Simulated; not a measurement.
2 trial structures of NaCoO2

2 cells of NaCoO2 were relaxed with r2SCAN in a plane-wave code. No spin polarisation and no zero-point or thermal motion.

database R3m (4 atoms):
```cif
data_structure
_symmetry_space_group_name_H-M 'R3m:H'
_symmetry_Int_Tables_number 160
_cell_length_a 2.8651
_cell_length_b 2.8651
_cell_length_c 15.8671
_cell_angle_alpha 90.000
_cell_angle_beta 90.000
_cell_angle_gamma 120.000
_cell_volume 112.80
loop_
_atom_site_label
_atom_site_type_symbol
_atom_site_symmetry_multiplicity
_atom_site_Wyckoff_symbol
_atom_site_fract_x
_atom_site_fract_y
_atom_site_fract_z
_atom_site_occupancy
Na1 Na 3 a 0.00000 0.00000 0.16925 1
Co1 Co 3 a 0.66667 0.33333 0.33266 1
O1 O 3 a 0.33333 0.66667 0.06225 1
O2 O 3 a 0.33333 0.66667 0.27015 1
```

database R-3m (4 atoms):
```cif
data_structure
_symmetry_space_group_name_H-M 'R-3m:H'
_symmetry_Int_Tables_number 166
_cell_length_a 2.8815
_cell_length_b 2.8815
_cell_length_c 15.4805
_cell_angle_alpha 90.000
_cell_angle_beta 90.000
_cell_angle_gamma 120.000
_cell_volume 111.32
loop_
_atom_site_label
_atom_site_type_symbol
_atom_site_symmetry_multiplicity
_atom_site_Wyckoff_symbol
_atom_site_fract_x
_atom_site_fract_y
_atom_site_fract_z
_atom_site_occupancy
Na1 Na 3 a 0.00000 0.00000 0.00000 1
Co1 Co 3 b 0.33333 0.66667 0.16667 1
O1 O 6 c 0.00000 0.00000 0.23018 1
```

Energies are counted from the lowest cell, each relaxed with the functional named (k spacing about 0.3 1/Å); gaps are on the r2SCAN cells (d direct, i indirect).
```json
{"structure": "database R3m (4 atoms)", "space group": "R3m", "volume (Å³/atom)": "9.40", "E, r2SCAN (meV/atom)": "35", "E, PBEsol (meV/atom)": "34", "E, LDA (meV/atom)": "37", "E, PBE (meV/atom)": "33", "gap, r2SCAN (eV)": "1.77 i ((0.323, -1/2, -1/2) → (0.161, 0.422, 0.422))", "gap, HSE06 (eV)": "4.08 i ((0.323, -1/2, -1/2) → (0.161, 0.422, 0.422))", "gap, PBE0 (eV)": "4.86 i ((0.323, -1/2, -1/2) → (0.161, 0.422, 0.422))"}
{"structure": "database R-3m (4 atoms)", "space group": "R-3m", "volume (Å³/atom)": "9.28", "E, r2SCAN (meV/atom)": "0", "E, PBEsol (meV/atom)": "0", "E, LDA (meV/atom)": "0", "E, PBE (meV/atom)": "0", "gap, r2SCAN (eV)": "1.77 i ((0.370, 0.370, -0.458) → (0.240, 0.240, -0.495))", "gap, HSE06 (eV)": "4.10 i ((0.370, 0.370, -0.458) → (0.240, 0.240, -0.495))", "gap, PBE0 (eV)": "4.88 i ((0.370, 0.370, -0.458) → (0.240, 0.240, -0.495))"}
```

Among these cells the lowest with r2SCAN is database R-3m (4 atoms), 35 meV an atom below the next, database R3m (4 atoms). Other structures, not computed here, could lie lower. PBEsol, LDA, PBE agree on the lowest cell.

Against database R-3m (4 atoms) (HSE06 gap 4.10 eV): database R3m (4 atoms) -0.02 eV at +1.3 % volume.

Where an edge lies off the special points, it is a point of the mesh or the k point where a search put PBE's edge or least direct gap, reused for the other functionals, whose own edges may lie a little apart.

Coordinates of k points refer to the reciprocal vectors of the primitive cell of the runs.

Timing: 18 timed runs behind this (inputs of 4 atoms) took 2.2 s to 5 min of wall time each (median 19 s), on 2 threads of AMD EPYC 9R45 (Zen 5) or Arm Neoverse V1. For example: PBE band structure (2 runs), 2.2 to 4.5 s each; r2SCAN single point (2 runs), 4 to 8.4 s each; LDA relaxation (2 runs), 12 to 20 s each; PBEsol relaxation (2 runs), 12 to 20 s each; PBE0 single point (2 runs), 2 to 4.7 min each; HSE06 single point (2 runs), 2.1 to 5 min each. Launch command: `dft run input.yaml --threads 2 --pin off --max-ram 2211MiB --backend cpu --events-out ev --progress --plain --runs-dir out`. The times give a sense of scale, and aren't a controlled comparison. The hosts were shared with other jobs. The program was a development build.
